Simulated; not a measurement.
# MnAu: the effect of functional

Crystal: MnAu.

```
CELL_PARAMETERS angstrom
3.16732 0.00000 0.00000
0.00000 3.16732 0.00000
0.00000 0.00000 3.28765
ATOMIC_POSITIONS crystal
Au 0.00000 0.00000 0.00000
Mn 0.50000 0.50000 0.50000
```

The cell comes from a database or a generator and needn't be the stable form of this composition.

The cell isn't the ideal one: volume scaled by 0.98.

Alike in all runs:

| Property | Result |
| --- | --- |
| Program | unnamed code |
| Task | single point |
| Potentials or basis | built-in PAW |
| k mesh | 8 × 8 × 8 |
| Occupations | fermi-dirac, width 0.05 eV |
| Spin | collinear spin, ferromagnetic start |
| Starting moments | [0.0, 4.0] μB |

**Question.** One run gave: pressure -6.0 GPa; moment 4.06 μB. Which functional did it use?
A. LDA
B. r2SCAN
C. PBEsol

**Answer.** C.

```csv
functional,cutoff,pressure (GPa),moment (μB)
LDA,420 eV (not typed: the program's choice for these potentials),-11.6,3.97
PBEsol,420 eV (not typed: the program's choice for these potentials),-6.0,4.06
r2SCAN,500 eV (not typed: the program's choice for these potentials),0.7,4.32
```

Caveats: the PAW data sets come from PBE, with cores solved anew for the run's functional, which leaves a small shift of forces and pressure; the magnetic or orbital state may not be the lowest (some runs).

Wall-clock times with 2 atoms in the input: LDA single point, 11 s; PBEsol single point, 15 s; r2SCAN single point, 29 s. They ran on 2 threads of Intel Xeon at 2.5 GHz (Skylake/Cascade Lake). Launch command: `dft run input.yaml --threads 2 --pin off --max-ram 5632MiB --backend cpu --events-out ev --progress --plain --runs-dir out`. This isn't a like-for-like benchmark. The hosts were shared, and the program was a development build.
